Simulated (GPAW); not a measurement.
Crystal: Ge.

```
Ge
1.0
     1.39715   -2.60052    0.00000
     1.39715    2.60052    0.00000
     0.00000    0.00000    2.69823
Ge
1
Direct
  0.50000 0.50000 0.00000
```

This isn't the form of Ge at room conditions, which is diamond.

| Property | Result |
| --- | --- |
| Program | GPAW 26.7.0 |
| Task | relaxation of cell and atoms |
| Functional | PBEsol |
| Dispersion | D4 |
| Potentials or basis | PAW data sets generated in the run's folder for this functional |
| Cutoff | 600 eV |
| Basis | pw |
| k mesh | 11 × 11 × 10 |
| Occupations | fermi-dirac, width 0.05 eV |
| Spin | no spin polarisation |

At the start: pressure -5.9 GPa; volume 19.61 Å³/atom.

How do energy, volume and symmetry change on relaxing?

Over 8 steps the energy falls by 38.5 meV/atom and the volume is 17.92 Å³/atom (-8.6 %); space group Cmmm (No. 65, to 0.05 Å).

Step by step:
| step | energy change (eV) | largest force (eV/Å) | pressure (GPa) | volume (Å³) |
| --- | --- | --- | --- | --- |
| 1 | 0.0000 | 0.0000 | -5.93 | 19.61 |
| 2 | -0.0200 | 0.0000 | -4.09 | 19.01 |
| 3 | -0.0361 | 0.0000 | 0.76 | 17.79 |
| 4 | -0.0370 | 0.0000 | 0.28 | 17.89 |
| 5 | -0.0382 | 0.0000 | -0.29 | 17.99 |
| 6 | -0.0384 | 0.0000 | -0.14 | 17.96 |
| 7 | -0.0385 | 0.0000 | 0.03 | 17.92 |
| 8 | -0.0385 | 0.0000 | 0.03 | 17.92 |

Final structure:
```cif
data_structure
_symmetry_space_group_name_H-M 'P 1'
_symmetry_Int_Tables_number 1
_cell_length_a 2.8083
_cell_length_b 2.8083
_cell_length_c 2.6487
_cell_angle_alpha 90.000
_cell_angle_beta 90.000
_cell_angle_gamma 120.926
_cell_volume 17.92
loop_
_atom_site_label
_atom_site_type_symbol
_atom_site_fract_x
_atom_site_fract_y
_atom_site_fract_z
_atom_site_occupancy
Ge1 Ge 0.50000 0.50000 0.00000 1
```

Caveat: the real-space grid changes only in steps as the cell moves; pairwise dispersion overbinds metals, which lowers pressure and volume.

The PBEsol+D4 cell relaxation behind this took 2.2 min of wall time on one thread of Arm Neoverse V1. The host was shared with other jobs.
